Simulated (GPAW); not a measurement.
# AlAs (P1) in GPAW: convergence with convergence criteria

Aim: find how far convergence criteria must go before the results for AlAs settle, at PBE. This setting moves, with any that are tied to it; all else stays.

Program: GPAW 26.7.0. These are calculated values, not measurements. Logs are shortened: lines on timing, memory, paths and dates and some standing lists are left out, and cuts for length are marked. The log counts tension as positive stress, the text compression.

### 1 The cell of the first run

The typed cell holds 2 atoms: a = 4.003 Å, b = 4.003 Å, c = 4.003 Å, α = 60.00°, β = 60.00°, γ = 60.00°.

The cell isn't the ideal one: atoms moved at random, drawn with an rms of 0.15 Å.

### 2 With convergence criteria density=0.001 energy=0.01 eigenstates=0.0001

run.py

```python
from ase.dft.bandgap import bandgap
from ase.io import read, write
from ase.units import GPa
from gpaw import GPAW, PW

atoms = read('POSCAR')

calc = GPAW(mode=PW(600),
            xc='PBE',
            kpts={'size': (5, 5, 5), 'gamma': True},
            occupations={'name': 'fermi-dirac', 'width': 0.05},
            nbands=11,
            convergence={'density': 0.001, 'energy': 0.01, 'eigenstates': 0.0001},
            maxiter=100,
            txt='gpaw.txt')
atoms.calc = calc
energy = atoms.get_potential_energy()
forces = atoms.get_forces()
stress = atoms.get_stress()
calc.write('gs.gpw')
write('result.traj', atoms)
print(f'Energy: {energy:.6f} eV')
print('Forces (eV/A):')
print(forces.round(4))
print('Stress (GPa):', (stress / GPa).round(3))
print('Fermi level:', round(calc.get_fermi_level(), 4), 'eV')
print(f'Gap: {bandgap(calc)[0]:.4f} eV, direct: {bandgap(calc, direct=True)[0]:.4f} eV')
```

POSCAR

```
AlAs
1.0
    0.0000000000      2.8304000000      2.8304000000
    2.8304000000      0.0000000000      2.8304000000
    2.8304000000      2.8304000000      0.0000000000
As Al
1 1
Direct
    0.7849340000      0.7292870000      0.7515750000
   -0.0490460000      0.0506450000      0.0024300000
```

Potentials or basis: GPAW PAW data sets (gpaw-data 1.2.1), pw.

Command:

```
$ OMP_NUM_THREADS=1 python run.py
```

gpaw.txt:

```text
__  _  _
 | _ |_)|_||  |
 |__||  | ||/\| - 26.7.0

Input parameters:
  mode=PW(ecut=600.0),
  convergence={'density': 0.001, 'energy': 0.01, 'eigenstates': 0.0001},
  kpts=MonkhorstPack(size=(5, 5, 5), gamma=True),
  maxiter=100,
  nbands=11,
  occupations=Occupations(name='fermi-dirac', width=0.05),
  xc=XC(name='PBE')

Diagonalizing LCAO Hamiltonian
Converting LCAO to pw mode

                    As

       Al

Atoms  # Å, Bohr magnetons
|   | symbol |        x |         y |        z |    initial magnetic moments |
|---|--------|----------|-----------|----------|-----------------------------|
| 0 |     As | 4.191432 |  4.348935 | 4.285851 | ( 0.0000,  0.0000,  0.0000) |
| 1 |     Al | 0.150223 | -0.131942 | 0.004526 | ( 0.0000,  0.0000,  0.0000) |

Unit cell  # Å
| periodic |        x |        y |        z |  lengths |    angles |
|----------|----------|----------|----------|----------|-----------|
|      yes | 0.000000 | 2.830400 | 2.830400 | 4.002790 | 60.000000 |
|      yes | 2.830400 | 0.000000 | 2.830400 | 4.002790 | 60.000000 |
|      yes | 2.830400 | 2.830400 | 0.000000 | 4.002790 | 60.000000 |

Number of symmetries: 1
Symmetry operations  # r_c * U_cc + t_c -> r_c
|   | kind |            matrix            |
|---|------|------------------------------|
| 0 |  E   |  1, 0, 0,  0, 1, 0,  0, 0, 1 |

BZ-sampling:
  Number of BZ points: 125
  Number of IBZ points: 63

  Monkhorst-Pack size: [5, 5, 5]
  Monkhorst-Pack shift: [0, 0, 0]

K-points  # in reciprocal-cell coordinates
|     |                                coordinates |     weight |
|-----|--------------------------------------------|------------|
|   0 | (  0.00000000,   0.00000000,   0.00000000) | 0.00800000 |
|   1 | (  0.00000000,   0.00000000,   0.20000000) | 0.01600000 |
|   2 | (  0.00000000,   0.00000000,   0.40000000) | 0.01600000 |
|   3 | (  0.00000000,   0.20000000,  -0.40000000) | 0.01600000 |
|   4 | (  0.00000000,   0.20000000,  -0.20000000) | 0.01600000 |
|   5 | (  0.00000000,   0.20000000,   0.00000000) | 0.01600000 |
|   6 | (  0.00000000,   0.20000000,   0.20000000) | 0.01600000 |
|   7 | (  0.00000000,   0.20000000,   0.40000000) | 0.01600000 |
|   8 | (  0.00000000,   0.40000000,  -0.40000000) | 0.01600000 |
|   9 | (  0.00000000,   0.40000000,  -0.20000000) | 0.01600000 |
| ... |                                            |            |
|  62 | (  0.40000000,   0.40000000,   0.40000000) | 0.01600000 |

Plane wave coefficients: 1528
Cutoff: 600.0 eV

Spin-components: 1 (collinear spins)
Bands:           11
Projectors:      10
Spin-degeneracy: 2
Datatype:        complex128

Parallelization:
  kpt:    1
  domain: 1
  band:   1

Density:
  Valence electrons: 8.0
  Components: 1
  Grid points: [24 24 24]
  Charge: 0.0  # |e|

Potential:
  Grid points: [24 24 24]

species:
  As:
    name:    Arsenic
    Z:       33.0
    valence: 5
    core:    28
    charge:  0.0  # [|e|]
    compensation charges:
      type: gauss
      rc: 0.33  # [Å]
      lmax: 2
    cutoffs:
      filter: 1.87  # [Å]
      core: 2.96  # [Å]
    projectors
    | kind |    occ | energy [eV] | rcut [Å] |
    |------|--------|-------------|----------|
    |   4s |  2.000 |     -14.487 |    1.058 |
    |   4p |  3.000 |      -5.196 |    1.058 |
    |    s |        |      12.725 |    1.058 |
    |    p |        |      22.016 |    1.058 |
    |    d |        |       0.000 |    1.058 |

    Using partial waves for As as LCAO basis

  Al:
    name:    Aluminium
    Z:       13.0
    valence: 3
    core:    10
    charge:  0.0  # [|e|]
    compensation charges:
      type: gauss
      rc: 0.34  # [Å]
      lmax: 2
    cutoffs:
      filter: 1.91  # [Å]
      core: 2.36  # [Å]
    projectors
    | kind |    occ | energy [eV] | rcut [Å] |
    |------|--------|-------------|----------|
    |   3s |  2.000 |      -7.753 |    1.085 |
    |   3p |  1.000 |      -2.712 |    1.085 |
    |    s |        |      19.459 |    1.085 |
    |    p |        |      24.499 |    1.085 |
    |    d |        |       0.000 |    1.085 |

    Using partial waves for Al as LCAO basis

Reference energy: -68106.396865  # eV

eigensolver:
  PPCG
  Converge bands: occupied
  niter=2

density mixing:
  MSR1-Mixer
  Pratt-step length: 0.05
  Maximum mixing coefficient: 0.75
  Old densities: 10
  SVD Regularization: 0.005
  Good broyden scale: 1.0
  Trust region scale: 1.0
  Backstep threshold: 4.0
  History deletion threshold: 6.0
  Fourier metric: weight=20.0, sigma=0.015

occupation numbers:
  Fermi-Dirac:
    width: 0.0500  # eV

poisson solver:
  ecut: 4800.0  # eV

xc functional:
  name: PBE with 2 nearest neighbor stencil

convergence criteria:
- Maximum integral of absolute [dens]ity change: 0.001 electrons / valence electron
- Maximum [total energy] change in last 3 cyles: 0.01 eV / valence electron
- Maximum integral of absolute [eigenst]ate change: 0.0001 eV^2 / valence electron
maximum number of iterations: 100

SCF iterations
|iter     | |      energy | eigst |  dens |
|---------|-|-------------|-------|-------|
|iter:   1| |   -9.046365 | -0.39 |       |
|iter:   2| |   -9.014958 | -2.60 | -0.81 |
|iter:   3| |   -8.881136 | -1.97 | -0.84 |
|iter:   4| |   -8.882276 | -3.42 | -1.46 |
|iter:   5| |   -8.882514c| -4.46c| -1.98 |
|iter:   6| |   -8.882527c| -4.74c| -2.81 |
|iter:   7| |   -8.882528c| -5.84c| -3.69c|

Converged in 7 steps
Energy contributions relative to reference atoms: (reference = -68106.396865)

Energy contributions:
  Kinetic:          22.532968
  Coulomb:         -19.574753
  Zero:             -0.015847
  External:          0.000000
  Xc:              -11.824885
  Entropy:          -0.000023
  Spinorbit:         0.000000
  ----------------------------
  Free energy:      -8.882539
  Extrapolated:     -8.882528

dipole moment: (-5.889922, 3.297647, 3.675571)  # |e|*Ang

Fermi level: 5.343
Eigenvalues  # (at kpt = [0.000, 0.000, 0.000])
| band index |      eig [eV] | occ [0-2] |
|------------|---------------|-----------|
|          0 |        -7.599 |     2.000 |
|          1 |         3.478 |     2.000 |
|          2 |         4.267 |     2.000 |
|          3 |         5.026 |     1.996 |
|          4 |         6.329 |     0.000 |
|          5 |         8.472 |     0.000 |
|          6 |         8.497 |     0.000 |
|          7 |         9.085 |     0.000 |
|          8 |        13.006 |     0.000 |
|          9 |        13.344 |     0.000 |
|         10 |        13.582 |     0.000 |

Gap: 0.693 eV
Transition (v -> c):
  (s=0, k=0, n=3, [0.00, 0.00, 0.00]) -> (s=0, k=52, n=4, [0.40, 0.00, 0.40])
Direct/indirect transitions are different
Direct gap: 1.303 eV
Transition at: (s=0, k=0, n=3, [0.00, 0.00, 0.00])

Forces  # eV/Ang
|        x |        y |        z |
|----------|----------|----------|
|  1.83428 | -2.10747 |  0.97512 |  # As   0
| -1.83403 |  2.10723 | -0.97542 |  # Al   1

Stress tensor  # eV/Ang^3
|         x |         y |         z |
|-----------|-----------|-----------|
| -0.031057 |  0.013076 | -0.043697 |
|  0.013076 | -0.027375 |  0.037613 |
| -0.043697 |  0.037613 | -0.044304 |

# Writing to gs.gpw (mode='')
```

Run time: 16 s. Hardware: 1 thread of Arm Neoverse V1, shared host; peak memory 0.17 GiB.

Results:

- Free energy: -8.8825 eV
- Pressure: 5.5 GPa
- Largest force: 2.959 eV/Å
- Band gap on the k mesh: 0.69 eV, indirect (least direct gap 1.30 eV)

### 3 With convergence criteria default

Edit run.py of step 2 so:

```diff
@@ -12,3 +12,2 @@
             nbands=11,
-            convergence={'density': 0.001, 'energy': 0.01, 'eigenstates': 0.0001},
             maxiter=100,
```

POSCAR is that of step 2.

Potentials or basis: GPAW PAW data sets (gpaw-data 1.2.1), pw.

Command:

```
$ OMP_NUM_THREADS=1 python run.py
```

Wall time 20 s (1 thread of Arm Neoverse V1, shared host); peak memory 0.17 GiB.

Results (log left out):

| Property | Result |
| --- | --- |
| Free energy | -8.8825 eV |
| Pressure | 5.5 GPa |
| Largest force | 2.959 eV/Å |
| Band gap on the k mesh | 0.69 eV, indirect (least direct gap 1.30 eV) |

### 4 With convergence criteria density=1e-05 energy=1e-05

Edit run.py of step 3 so:

```diff
@@ -12,2 +12,3 @@
             nbands=11,
+            convergence={'density': 1e-05, 'energy': 1e-05},
             maxiter=100,
```

POSCAR is that of step 3.

Command:

```
$ OMP_NUM_THREADS=1 python run.py
```

Wall time 21 s (1 thread of Arm Neoverse V1, shared host); peak memory 0.17 GiB.

Results (log left out):

```
Free energy            : -8.8825 eV
Pressure               : 5.5 GPa
Largest force          : 2.959 eV/Å
Band gap on the k mesh : 0.69 eV, indirect (least direct gap 1.30 eV)
```

### 5 With convergence criteria density=1e-05 forces=0.0001

Edit run.py of step 4 so:

```diff
@@ -12,3 +12,3 @@
             nbands=11,
-            convergence={'density': 1e-05, 'energy': 1e-05},
+            convergence={'density': 1e-05, 'forces': 0.0001},
             maxiter=100,
```

POSCAR is that of step 4.

Command:

```
$ OMP_NUM_THREADS=1 python run.py
```

Wall time 22 s (1 thread of Arm Neoverse V1, shared host); peak memory 0.17 GiB.

Results (log left out):

```yaml
Free_energy: -8.8825 eV
Pressure: 5.5 GPa
Largest_force: 2.959 eV/Å
Band_gap_on_the_k_mesh: 0.69 eV, indirect (least direct gap 1.30 eV)
```

### 6 With convergence criteria density=1e-06 energy=1e-06 eigenstates=1e-10

Edit run.py of step 5 so:

```diff
@@ -12,3 +12,3 @@
             nbands=11,
-            convergence={'density': 1e-05, 'forces': 0.0001},
+            convergence={'density': 1e-06, 'energy': 1e-06, 'eigenstates': 1e-10},
             maxiter=100,
```

POSCAR is that of step 5.

Potentials or basis: GPAW PAW data sets (gpaw-data 1.2.1), pw.

Command:

```
$ OMP_NUM_THREADS=1 python run.py
```

Wall time 25 s (1 thread of Arm Neoverse V1, shared host); peak memory 0.17 GiB.

It converged, with:

```yaml
Free_energy: -8.8825 eV
Pressure: 5.5 GPa
Largest_force: 2.959 eV/Å
Band_gap_on_the_k_mesh: 0.69 eV, indirect (least direct gap 1.30 eV)
```

### 7 Result

| convergence criteria | energy less the tightest run, at zero smearing (meV/atom) | SCF cycles | CPU time (s) | peak memory (GiB) |
| --- | --- | --- | --- | --- |
| density=0.001 energy=0.01 eigenstates=0.0001 | 0.00 | 7 | 16 | 0.17 |
| default | 0.00 | 8 | 20 | 0.17 |
| density=1e-05 energy=1e-05 | 0.00 | 9 | 21 | 0.17 |
| density=1e-05 forces=0.0001 | 0.00 | 10 | 22 | 0.17 |
| density=1e-06 energy=1e-06 eigenstates=1e-10 | 0.00 | 11 | 25 | 0.17 |

Against the tightest run, the energy stays within 1 meV/atom from density=0.001 energy=0.01 eigenstates=0.0001 on. The tightest run that finished is the yardstick and may itself not be fully converged.

Caveats: an odd mesh through Γ misses points on the zone boundary, where band edges often lie.
